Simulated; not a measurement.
KScBP2HO9: do the settings matter for the field gradients?

Cell: a measured structure from the Crystallography Open Database (COD), ions relaxed with PBE at fixed cell.

Space group P-1 (No. 2); a = 5.2696, b = 8.2739, c = 8.3890 Å, α = 88.22°, β = 79.70°, γ = 86.67°.

```csv
site,Wyckoff,site symmetry,x,y,z
K,2i,1,0.7201,0.3226,0.1179
Sc,2i,1,0.2784,0.1965,0.8009
B,2i,1,0.1060,0.2679,0.4400
H,2i,1,0.4055,0.1194,0.4768
P9,2i,1,0.1948,0.5733,0.3004
P11,2i,1,0.2132,0.0591,0.1918
O13,2i,1,0.0339,0.4104,0.7906
O15,2i,1,0.0250,0.1527,0.3312
O17,2i,1,0.0676,0.9171,0.1493
O19,2i,1,0.1324,0.6638,0.4651
O21,2i,1,0.2764,0.1789,0.0469
O23,2i,1,0.2619,0.3915,0.3396
O25,2i,1,0.2742,0.1877,0.5444
O27,2i,1,0.4421,0.6342,0.1992
O29,2i,1,0.4650,0.0055,0.2546
```

One atom of each set is listed.

Reference run. Method: Kohn–Sham DFT, PBE, plane waves and PAW, scalar-relativistic, 420 eV cutoff, Γ-centred 4×3×3 k-points, Fermi–Dirac smearing 0.02 eV.

Problem. The input is changed as follows: `hamiltonian.xc`: pbe → r2scan; `basis.ecutwfc`: not typed → 550 eV. What happens to V_zz (10²¹ V/m²) and η?

Solution. 

```
site  V_zz reference  η reference  V_zz changed  η changed
   K            0.98         0.86          1.01       0.90
  Sc            1.19         0.65          1.14       0.72
   H            3.87         0.11          3.77       0.12
  P9            2.39         0.95          2.48       0.97
 P11            2.30         0.29          2.39       0.33
 O13            8.56         0.24          8.74       0.23
 O15           11.38         0.60         11.50       0.60
 O19           12.30         0.37         12.36       0.37
 O21            8.87         0.11          9.04       0.13
 O23           11.87         0.48         11.98       0.48
 O25          -12.82         0.85        -12.98       0.88
 O29            8.62         0.28          8.78       0.26
```

The largest change of V_zz is on O13, from 8.56 to 8.74. The whole tensor moves most on O25, by 0.40 along its most changed direction. In per cent, |V_zz| changes by +3 on K, -4 on Sc, -3 on H, +4 on P, 0 to +2 on O (all sites that start above 0.5). The table leaves out 3 of the 15 sites, with |V_zz| up to 9.24; their tensors move by 0.16 at most along any direction. The statements above cover all sites. At these positions, which the reference run relaxed to, the changed run has forces up to 0.6 eV/Å, so its atoms aren't at their own equilibrium.

Of two timed runs behind this (inputs of 30 atoms), the shorter took 1.8 min of wall time and the longer 5.1 min, on one thread of Intel Xeon Platinum 8559C (Emerald Rapids). Launch command: `dft run input.yaml --threads 1 --pin off --max-ram 3072MiB --backend cpu --events-out ev --progress --plain --runs-dir out`. The hosts were shared, and the program was a development build.
